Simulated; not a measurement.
The system is Cr3GaN.

```
CELL_PARAMETERS angstrom
3.82920 0.00000 0.00000
0.00000 3.82920 0.00000
0.00000 0.00000 3.82920
ATOMIC_POSITIONS crystal
Ga 0.00000 0.00000 0.00000
Cr 0.50000 0.50000 0.00000
Cr 0.00000 0.50000 0.50000
Cr 0.50000 0.00000 0.50000
N 0.50000 0.50000 0.50000
```

The cell comes from a database or a generator and needn't be the stable form of this composition.

Below is the output of the program for this cell. Logs are shortened: lines on timing, memory, paths and dates and some standing lists are left out, and cuts for length are marked.

```text
Warning: RAYON_NUM_THREADS=2 ignored (pool sized by the plan → 2); use --threads N
Engine: dft, x86_64-unknown-linux-gnu
Pseudopotentials: kind: paw
Pseudopotential: Ga, paw, valence charge 13, recommended cutoff 420 eV (normal), Ga.paw
Pseudopotential: Cr, paw, valence charge 14, recommended cutoff 420 eV (normal), Cr.paw
Pseudopotential: N, paw, valence charge 5, recommended cutoff 420 eV (normal), N.paw
Functional definition: PBEsol
  exchange = pbesol_x
  correlation = pbesol_c
Crystal: 5 atoms, lattice volume = 56.147 Å³
Basis set: ecut = 420 eV, 1045 PW (Γ), exchange–correlation on 54×54×54 points (8 copies of the dense FFT grid, shifted against one another)
Bands: 42, of which v1, the nominal top of the filled ones, is band 30 counted from 1 (29 counted from 0)
Symmetry: 48 space group operations
Space group: Pm-3m (ITA 221), of the structure as read, at distance tolerance 3.8e-5 Å
Magnetic group: BNS 221.92 (UNI 1594), of the structure as read, at distance tolerance 3.8e-5 Å
k-points: 20 of 343
Non-local potential: Ga, projectors of the file, l = 0: 2, l = 1: 2, l = 2: 3, l = 3: 1
Non-local potential: Cr, projectors of the file, l = 0: 3, l = 1: 2, l = 2: 3, l = 3: 1
Non-local potential: N, projectors of the file, l = 0: 2, l = 1: 2, l = 2: 1
PAW form: soft (Blöchl's): semilocal exchange-correlation on the pseudo side does not see the compensation charge
[... 159 lines left out ...]
  E_smearing   = -0.034626  (= −TS)
  E_closure    = -0.000000  (closes the sum)
  Σ components = -14171.046738   (vs F -14171.046738, Δ=0.00e0)
--- Forces (eV/Å), atoms counted from 1 ---
  atom   1  Ga    -0.00000000     0.00000000     0.00000000
  atom   2  Cr    -0.00000000    -0.00000000     0.00000000
  atom   3  Cr    -0.00000000    -0.00000000     0.00000000
  atom   4  Cr     0.00000000     0.00000000    -0.00000000
  atom   5  N      0.00000000     0.00000000     0.00000000
  max |Σ_I F_I| component: 1.37e-29 eV/Å
--- Stress (GPa, compression-positive) ---
       -0.000806      -0.000000      -0.000000
        0.000000      -0.000806       0.000000
       -0.000000       0.000000      -0.000806
  P = ⅓ Tr σ = -0.0008 GPa (-0.008 kbar)
--- Band table (eV; the first three rows and the last of 40) ---
  k-point 0 ↑: bands = ["-53.9853", "-53.8648", "-53.8648", "-25.7105", "-25.7105", "-25.7105", "-25.3265", "-25.3265", "-25.3265", "-25.2500", "-25.2500", "-25.2500", "-0.1474", "2.9462", "2.9462", "2.9708", "2.9708", "2.9708", "8.2752", "12.7900", "12.7900", "12.7900", "14.5719", "14.5719", "14.5719", "14.8151", "14.8151", "17.6988", "17.6988", "17.6988", "18.0973", "18.0973", "19.3408", "19.5196", "19.5196", "19.5196", "19.6220", "19.6220", "19.6220", "21.6048", "25.8075", "25.8075"]
  k-point 1 ↑: bands = ["-53.9800", "-53.8701", "-53.8648", "-25.6999", "-25.6999", "-25.6936", "-25.3303", "-25.3303", "-25.3278", "-25.2723", "-25.2570", "-25.2570", "-0.0191", "2.9499", "2.9576", "2.9718", "2.9730", "2.9730", "8.4262", "12.1999", "12.6253", "12.6253", "14.6259", "14.6386", "14.6774", "14.6774", "14.9909", "17.5304", "17.5304", "17.6117", "17.6693", "18.0992", "19.1924", "19.3611", "19.3611", "19.5200", "19.8775", "20.2850", "20.2850", "21.8384", "25.7703", "26.2339"]
  k-point 2 ↑: bands = ["-53.9657", "-53.8843", "-53.8646", "-25.6736", "-25.6736", "-25.6472", "-25.3434", "-25.3434", "-25.3309", "-25.3308", "-25.2708", "-25.2708", "0.2921", "2.9581", "2.9743", "2.9782", "2.9782", "2.9831", "8.7481", "11.2784", "12.3319", "12.3319", "13.8043", "14.7591", "14.7743", "14.7743", "15.4639", "17.1126", "17.4046", "17.4687", "17.4687", "18.0878", "18.7887", "19.1660", "19.1660", "19.5208", "20.5421", "21.5106", "21.5106", "21.9425", "25.6675", "26.9079"]
  k-point 19 ↓: bands = ["-53.9083", "-53.9023", "-53.9023", "-26.0163", "-25.5361", "-25.5335", "-25.5335", "-25.3519", "-25.3519", "-25.2012", "-25.2012", "-25.1990", "2.0670", "2.9452", "2.9452", "2.9549", "3.0321", "3.0321", "9.3961", "9.3961", "9.4063", "10.5406", "14.7947", "15.1112", "15.1112", "16.4804", "16.4804", "16.5580", "16.5580", "16.6595", "16.6762", "18.1986", "18.1986", "19.2872", "19.3258", "19.3258", "20.6385", "21.5117", "21.5117", "21.6546", "26.3785", "27.3696"]
--- Relaxed structure (5 steps of the walk, 5 accepted, 2 SCFs on fresh bases) ---
  F+E_penalty+E_count = -14171.04673754 eV   max|allowed force component| = 8.835e-30 eV/Å   (the final SCF, on the basis selected at the relaxed cell)
  cell:  # Å, volume = 53.8356 Å³
    - [3.775924519254803, -3.4506244836937973e-34, -2.2469182684517757e-34]
    - [-3.4506244836937973e-34, 3.775924519254803, 6.419766481290786e-35]
    - [-2.888894916580854e-34, 6.419766481290786e-35, 3.775924519254803]
  atoms:
    - { symbol: Ga, position: [-7.779092477541806e-34, -2.1794871165539483e-35, -3.520709957506653e-35] }
    - { symbol: Cr, position: [0.5, 0.5, -1.676528551178074e-36] }
    - { symbol: Cr, position: [5.4654830768942346e-34, 0.5, 0.5] }
    - { symbol: Cr, position: [0.5, 4.526627088225359e-35, 0.5] }
    - { symbol: N, position: [0.5, 0.5, 0.5] }
```

Problem. What input gives this log?

Solution. Relaxation of cell and atoms with PBEsol, collinear spin, ferromagnetic start. The files as run (others can give the same):

input.yaml
```yaml
crystal:
  lattice:
    - [3.829202, 0.0, 0.0]
    - [0.0, 3.829202, 0.0]
    - [0.0, 0.0, 3.829202]
  atoms:
    - { symbol: Ga, position: [0.0, 0.0, 0.0] }
    - { symbol: Cr, position: [0.5, 0.5, 0.0], spin: 3.0 }
    - { symbol: Cr, position: [0.0, 0.5, 0.5], spin: 3.0 }
    - { symbol: Cr, position: [0.5, 0.0, 0.5], spin: 3.0 }
    - { symbol: "N", position: [0.5, 0.5, 0.5] }
hamiltonian:
  xc: pbesol
  pseudopotentials: { kind: paw }
magnetization:
  spin_polarized: true
kpoints:
  mp_grid: { grid: [7, 7, 7] }
scf:
  occupations: { method: fermi_dirac, width: 0.05 }
output:
  forces: true
  stress: true
  eigenvalues: true
relax:
  f_tol: 0.01
  max_steps: 40
  cell: { stress_tol: 0.05 }
```

Potentials or basis: built-in PAW.
Command:
```sh
$ dft run input.yaml --threads 2 --pin off --max-ram 5632MiB --backend cpu --events-out ev --progress --plain --runs-dir out
```

Caveat: the starting moments collapsed, and a magnetic state may lie lower; the plane-wave basis is chosen anew once the cell has moved, so the energies of steps on either side of that aren't comparable; the PAW data sets come from PBE, with cores solved anew for the run's functional, which leaves a small shift of forces and pressure; the starting moments weren't kept.

Timing: the PBEsol cell relaxation behind this (5 atoms in its input) took 15 s of wall time on 2 threads of Intel Xeon 6975P-C (Granite Rapids), with a peak memory of 0.45 GiB. The host was shared with other jobs. The program was a development build.
